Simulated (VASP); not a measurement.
# GaAs (P6_3mc) in VASP: settings compared

The runs below take GaAs through single point, relaxation of cell and atoms, with PBE, PBE+D3.

Everything below comes from runs of VASP 6.6.1. Logs are shortened: lines on timing, memory, paths and dates and some standing lists are left out, and cuts for length are marked.

### 1 The structure

It takes space group P6_3mc (No. 186, hexagonal). The conventional cell has a = 3.994 Å, b = 3.994 Å, c = 6.586 Å, α = 90.00°, β = 90.00°, γ = 120.00°. As (site symmetry 3m) has 4 Ga at 2.45 to 2.46 Å as nearest neighbours. Ga (site symmetry 3m) is surrounded by 4 As at 2.45 to 2.46 Å.

Measurements of this composition are mostly on another form, of space group No. 216.

### 2 Single point, PBE

Input file INCAR:

```
SYSTEM = GaAs
ALGO     = Normal         ! electronic algorithm
EDIFF    = 1E-7           ! SCF threshold, eV
ENCUT    = 520            ! plane-wave cutoff, eV
GGA      = PE             ! functional
ISIF     = 2              ! what is computed and relaxed
ISMEAR   = 0              ! smearing method
LASPH    = .TRUE.         ! aspherical terms in the spheres
LCHARG   = .FALSE.        ! write CHGCAR
LREAL    = .FALSE.        ! projectors in reciprocal space
LWAVE    = .FALSE.        ! write WAVECAR
NELM     = 60             ! most SCF steps
PREC     = Accurate       ! precision mode
SIGMA    = 0.028000000000000004 ! smearing width, eV
```

Input file KPOINTS:

```
k-points
0
G
  8 8 4
  0 0 0
```

Input file POSCAR:

```
GaAs
1.0
    3.9935904432      0.0000000000      0.0000000000
   -1.9967952216      3.4585507761      0.0000000000
    0.0000000000      0.0000000000      6.5861091900
As Ga
2 2
Direct
    0.6666666667      0.3333333333      0.8740159000
    0.3333333333      0.6666666667      0.3740159000
    0.6666666667      0.3333333333      0.4999841000
    0.3333333333      0.6666666667      0.9999841000
```

Potentials or basis: VASP PAW PBE potentials, release 64 (As, Ga_d).

Started as:

```bash
cat potpaw_PBE.64/As/POTCAR potpaw_PBE.64/Ga_d/POTCAR > POTCAR
mpirun -np 1 vasp_std > vasp.out
```

OUTCAR:

```text
SYSTEM = GaAs
   EDIFF = 1E-7
   ENCUT = 520
   GGA = PE
   ISIF = 2
   ISMEAR = 0
   LASPH = .TRUE.
   LREAL = .FALSE.
   NELM = 60
   PREC = Accurate

 ion  position               nearest neighbor table
   1  0.667  0.333  0.874-   4 2.45   4 2.45   4 2.45   3 2.46
   2  0.333  0.667  0.374-   3 2.45   3 2.45   3 2.45   4 2.46
   3  0.667  0.333  0.500-   2 2.45   2 2.45   2 2.45   1 2.46
   4  0.333  0.667  1.000-   1 2.45   1 2.45   1 2.45   2 2.46

  LATTYP: Found a hexagonal cell.
 ALAT       =     3.9935904432
 C/A-ratio  =     1.6491699096

  Lattice vectors:

 A1 = (   3.9935904432,   0.0000000000,   0.0000000000)
 A2 = (  -1.9967952216,   3.4585507761,   0.0000000000)
 A3 = (   0.0000000000,   0.0000000000,   6.5861091900)

Analysis of symmetry for initial positions (statically):
=====================================================================
 Subroutine PRICEL returns:
 Original cell was already a primitive cell.

 Routine SETGRP: Setting up the symmetry group for a
 hexagonal supercell.

 Subroutine GETGRP returns: Found 12 space group operations
 (whereof  6 operations were pure point group operations)
 out of a pool of 24 trial point group operations.

The static configuration has the point symmetry C_3v.
 The point group associated with its full space group is C_6v.

Analysis of symmetry for dynamics (positions and initial velocities):
=====================================================================
 Subroutine PRICEL returns:
 Original cell was already a primitive cell.

 Routine SETGRP: Setting up the symmetry group for a
 hexagonal supercell.

 Subroutine GETGRP returns: Found 12 space group operations
 (whereof  6 operations were pure point group operations)
 out of a pool of 24 trial point group operations.

The dynamic configuration has the point symmetry C_3v.
 The point group associated with its full space group is C_6v.

 Subroutine INISYM returns: Found 12 space group operations
 (whereof  6 operations are pure point group operations),
 and found     1 'primitive' translations

----------------------------------------------------------------------------------------

                                     Primitive cell

  volume of cell :      90.9676

  direct lattice vectors                    reciprocal lattice vectors
     3.993590443  0.000000000  0.000000000     0.250401240  0.144569223  0.000000000
    -1.996795222  3.458550776  0.000000000     0.000000000  0.289138447  0.000000000
     0.000000000  0.000000000  6.586109190     0.000000000  0.000000000  0.151834713

  length of vectors
     3.993590443  3.993590443  6.586109190     0.289138447  0.289138447  0.151834713

  position of ions in fractional coordinates (direct lattice)
     0.666666667  0.333333333  0.874015900
     0.333333333  0.666666667  0.374015900
     0.666666667  0.333333333  0.499984100
     0.333333333  0.666666667  0.999984100

  ion indices of the primitive-cell ions
   primitive index   ion index
                 1           1
                 2           2
                 3           3
                 4           4

----------------------------------------------------------------------------------------

 KPOINTS: k-points

Automatic generation of k-mesh.
 Grid dimensions read from file:
 generate k-points for:    8    8    4

 Generating k-lattice:

  Cartesian coordinates                     Fractional coordinates (reciprocal lattice)
     0.031300155  0.018071153  0.000000000     0.125000000  0.000000000  0.000000000
     0.000000000  0.036142306  0.000000000     0.000000000  0.125000000  0.000000000
     0.000000000  0.000000000  0.037958678     0.000000000  0.000000000  0.250000000

  Length of vectors
     0.036142306  0.036142306  0.037958678

  Shift w.r.t. Gamma in fractional coordinates (k-lattice)
     0.000000000  0.000000000  0.000000000

 Subroutine IBZKPT returns following result:
 ===========================================

 Found     30 irreducible k-points:

 Following reciprocal coordinates:
            Coordinates               Weight
  0.000000  0.000000  0.000000      1.000000
  0.125000  0.000000  0.000000      6.000000
  0.250000  0.000000  0.000000      6.000000
  0.375000  0.000000  0.000000      6.000000
  0.500000  0.000000  0.000000      3.000000
  0.125000  0.125000  0.000000      6.000000
[... 16 lines left out ...]
  0.250000  0.000000  0.500000      6.000000
  0.375000  0.000000  0.500000      6.000000
 [... further k-points ...]
   k-points           NKPTS =     30   k-points in BZ     NKDIM =     30   number of bands    NBANDS=     22
   number of dos      NEDOS =    301   number of ions     NIONS =      4
   total plane-waves  NPLWV =  45000
   dimension x,y,z NGX =    30 NGY =   30 NGZ =   50
   dimension x,y,z NGXF=    60 NGYF=   60 NGZF=  100
   ions per type =               2   2
   NGX,Y,Z   is equivalent  to a cutoff of  12.49, 12.49, 12.62 a.u.
   NGXF,Y,Z  is equivalent  to a cutoff of  24.98, 24.98, 25.24 a.u.
 SYSTEM =  GaAs
   PREC   = accura    normal or accurate (medium, high low for compatibility)
   ISTART =      0    job   : 0-new  1-cont  2-samecut
   ICHARG =      2    charge: 1-file 2-atom 10-const
   ISPIN  =      1    spin polarized calculation?
   LNONCOLLINEAR =      F non collinear calculations
   LSORBIT =      F    spin-orbit coupling
   LASPH  =      T    aspherical Exc in radial PAW
   ENCUT  =  520.0 eV  38.22 Ry    6.18 a.u.   7.43  7.43 12.25*2*pi/ulx,y,z
   NELM   =     60;   NELMIN=  2; NELMDL= -5     # of ELM steps
   EDIFF  = 0.1E-06   stopping-criterion for ELM
   LREAL  =      F    real-space projection
   EDIFFG = 0.1E-05   stopping-criterion for IOM
   NSW    =      0    number of steps for IOM
   IBRION =     -1    ionic relax: 0-MD 1-quasi-New 2-CG
   NFREE  =      0    steps in history (QN), initial steepest desc. (CG)
   ISIF   =      2    stress and relaxation
   ISYM   =      2    0-nonsym 1-usesym 2-fastsym
   POTIM  = 0.5000    time-step for ionic-motion
   TEBEG  =    0.0;   TEEND  =   0.0 temperature during run
   PSTRESS=    0.0 pullay stress
   NELECT =      36.0000    total number of electrons
   NUPDOWN=      -1.0000    fix difference up-down
   EMIN   =  10.00;   EMAX   =-10.00  energy-range for DOS
   EFERMI =   0.00;   METHOD = LEGACY
   ISMEAR =     0;   SIGMA  =   0.03  broadening in eV -4-tet -1-fermi 0-gaus
   EFERMI_NEDOS =   21; number of points for ismear=-14 and -15
   IALGO  =     38    algorithm
   IMIX   =      4    mixing-type and parameters
     AMIX     =   0.40;   BMIX     =  1.00
     AMIX_MAG =   1.60;   BMIX_MAG =  1.00
  volume/ion in A,a.u.               =      22.74       153.47
  Fermi-wavevector in a.u.,A,eV,Ry     =   1.201933  2.271323 19.655549  1.444642
  Thomas-Fermi vector in A             =   2.337728
   LORBIT       =      0    0 simple, 1 ext, 2 COOP (PROOUT), +10 PAW based schemes
   GGA     = PE    functional components
   LHFCALC =     F    Hartree Fock is set to
   AEXX    =    0.0000 exact exchange contribution
   IVDW    =     0    specifies the selected vdW correction
   LEPSILON=     F    determine dielectric tensor
   LRPA    =     F    only Hartree local field effects (RPA)
 non-spin polarized calculation
 Gauss-broadening in eV      SIGMA  =   0.03
  energy-cutoff  :      520.00
  volume of cell :       90.97
 maximum number of plane-waves:      2475
 NGX is ok and might be reduce to    30
   NGX = 15   NGY = 15   NGZ = 25

 number of electron      35.9999964 magnetization

 Free energy of the ion-electron system (eV)
  ---------------------------------------------------
  ext. energy  EPLUGINS =         0.00000000
  ---------------------------------------------------
  free energy    TOTEN  =       -16.46448290 eV

  energy without entropy =      -16.46448290  energy(sigma->0) =      -16.46448290

 E-fermi :   4.1459     XC(G=0):  -9.5524

 val. band max:        3.9664240052   @ k =   0.0000   0.0000   0.0000
 cond. band min:       4.4395029690   @ k =   0.0000   0.0000   0.0000
 fundamental gap:      0.4730789638
 Fermi energy:         4.1458672778

 k-point     1 :       0.0000    0.0000    0.0000
  band No.  band energies     occupation
      1     -11.0095      2.00000
      2     -10.9328      2.00000
      3     -10.9296      2.00000
      4     -10.9296      2.00000
      5     -10.9173      2.00000
      6     -10.9173      2.00000
[... 14 lines left out ...]
     21       7.4460      0.00000
     22       7.4460      0.00000

 k-point     2 :       0.1250    0.0000    0.0000
  band No.  band energies     occupation
      1     -11.0143      2.00000
      2     -10.9432      2.00000
      3     -10.9292      2.00000
      4     -10.9262      2.00000
      5     -10.9129      2.00000
      6     -10.9129      2.00000
[... 14 lines left out ...]
     21       7.3569      0.00000
     22       7.8087      0.00000

 k-point     3 :       0.2500    0.0000    0.0000
  band No.  band energies     occupation
      1     -11.0254      2.00000
      2     -10.9732      2.00000
      3     -10.9218      2.00000
      4     -10.9190      2.00000
      5     -10.9027      2.00000
      6     -10.9022      2.00000
[... 14 lines left out ...]
     21       8.0483      0.00000
     22       8.3943      0.00000

 k-point     4 :       0.3750    0.0000    0.0000
  band No.  band energies     occupation
      1     -11.0355      2.00000
      2     -11.0012      2.00000
      3     -10.9153      2.00000
      4     -10.9138      2.00000
      5     -10.8934      2.00000
      6     -10.8916      2.00000
[... 14 lines left out ...]
     21       7.8659      0.00000
     22       8.5342      0.00000

 k-point     5 :       0.5000    0.0000    0.0000
  band No.  band energies     occupation
      1     -11.0390      2.00000
      2     -11.0128      2.00000
      3     -10.9130      2.00000
      4     -10.9122      2.00000
      5     -10.8898      2.00000
      6     -10.8870      2.00000
[... 14 lines left out ...]
     21       7.7534      0.00000
     22       8.5158      0.00000

 k-point     6 :       0.1250    0.1250    0.0000
  band No.  band energies     occupation
      1     -11.0218      2.00000
      2     -10.9644      2.00000
      3     -10.9235      2.00000
      4     -10.9213      2.00000
      5     -10.9060      2.00000
      6     -10.9057      2.00000
[... 14 lines left out ...]
     21       7.2885      0.00000
     22       8.2699      0.00000

 k-point     7 :       0.2500    0.1250    0.0000
  band No.  band energies     occupation
      1     -11.0311      2.00000
      2     -10.9921      2.00000
      3     -10.9171      2.00000
      4     -10.9152      2.00000
      5     -10.8972      2.00000
      6     -10.8962      2.00000
[... 324 lines left out ...]
      6     -10.8944      2.00000
[... 14 lines left out ...]
     21       7.4489      0.00000
     22       8.8607      0.00000

 k-point    21 :       0.0000    0.0000    0.5000
  band No.  band energies     occupation
      1     -10.9730      2.00000
      2     -10.9730      2.00000
      3     -10.9241      2.00000
      4     -10.9241      2.00000
      5     -10.9241      2.00000
      6     -10.9241      2.00000
[... 14 lines left out ...]
     21       8.2601      0.00000
     22       8.2601      0.00000

 k-point    22 :       0.1250    0.0000    0.5000
  band No.  band energies     occupation
      1     -10.9811      2.00000
      2     -10.9811      2.00000
      3     -10.9201      2.00000
      4     -10.9201      2.00000
      5     -10.9201      2.00000
      6     -10.9201      2.00000
[... 14 lines left out ...]
     21       7.9518      0.00000
     22       7.9518      0.00000

 k-point    23 :       0.2500    0.0000    0.5000
  band No.  band energies     occupation
      1     -10.9996      2.00000
      2     -10.9996      2.00000
      3     -10.9122      2.00000
      4     -10.9122      2.00000
      5     -10.9108      2.00000
      6     -10.9108      2.00000
[... 14 lines left out ...]
     21       8.0785      0.00000
     22       8.0785      0.00000

 k-point    24 :       0.3750    0.0000    0.5000
  band No.  band energies     occupation
      1     -11.0172      2.00000
      2     -11.0172      2.00000
      3     -10.9067      2.00000
      4     -10.9067      2.00000
      5     -10.9029      2.00000
      6     -10.9029      2.00000
[... 14 lines left out ...]
     21       7.2682      0.00000
     22       7.2682      0.00000

 [... further k-points ...]

------------------------ aborting loop because EDIFF is reached ----------------------------------------

  FORCE on cell =-STRESS in cart. coord.  units (eV):
  Direction    XX          YY          ZZ          XY          YZ          ZX
  --------------------------------------------------------------------------------------
  -------------------------------------------------------------------------------------
  Total        1.6827833      1.6827833      1.6195874      0.0000000      0.0000000      0.0000000
  in kB       29.6382242     29.6382242     28.5251774      0.0000000      0.0000000      0.0000000
  external PRESSURE =      29.2672086 kB  Pullay stress =       0.0000000 kB

 VOLUME and BASIS-vectors are now :
 -----------------------------------------------------------------------------
  energy-cutoff  :      520.00
  volume of cell :       90.97
      direct lattice vectors                 reciprocal lattice vectors
     3.993590443  0.000000000  0.000000000     0.250401240  0.144569223  0.000000000
    -1.996795222  3.458550776  0.000000000     0.000000000  0.289138447  0.000000000
     0.000000000  0.000000000  6.586109190     0.000000000  0.000000000  0.151834713

 POSITION                                       TOTAL-FORCE (eV/Angst)
 -----------------------------------------------------------------------------------
      1.99680      1.15285      5.75636         0.000000      0.000000     -0.014722
     -0.00000      2.30570      2.46331         0.000000      0.000000     -0.014722
      1.99680      1.15285      3.29295         0.000000     -0.000000      0.014722
     -0.00000      2.30570      6.58600        -0.000000      0.000000      0.014722
 -----------------------------------------------------------------------------------
    total drift:                               -0.000000     -0.000000      0.000280

  FREE ENERGIE OF THE ION-ELECTRON SYSTEM (eV)
  ---------------------------------------------------
  free  energy   TOTEN  =       -16.4644828992 eV

  energy  without entropy=      -16.4644828992  energy(sigma->0) =      -16.46448290
```

Wall time 71 s (1 thread of Intel Xeon Platinum 8488C (Sapphire Rapids), shared host); peak memory 0.21 GiB.

Results:

```yaml
Free_energy: -16.4645 eV
Pressure: 2.9 GPa
Largest_force: 0.015 eV/Å
Band_gap_on_the_k_mesh: 0.47 eV, direct
```

Forces in eV/Å, atoms in the order of the input:
```
As   0.000  0.000 -0.015
As   0.000  0.000 -0.015
Ga   0.000  0.000  0.015
Ga   0.000  0.000  0.015
```

Stress tensor (GPa, compression positive):
```
2.96 0.00 0.00
0.00 2.96 0.00
0.00 0.00 2.85
```

Levels at points of the mesh, in eV from the valence-band top:
```tsv
k point	band 16	band 17	band 18	band 19	band 20	band 21
(0.00, 0.00, 0.00)	-0.18	0.00	0.00	0.47	0.71	3.48
(0.50, 0.00, 0.00)	-2.72	-2.42	-1.22	1.32	2.29	3.79
(0.00, 0.00, 0.50)	-0.71	-0.71	-0.71	1.43	1.43	4.29
(0.50, 0.00, 0.50)	-2.21	-2.09	-2.09	1.28	1.28	2.91
```

A k mesh can miss the band edges. As with any semilocal functional, this PBE gap is likely too small.

(Part 1 of 2 ends here.)
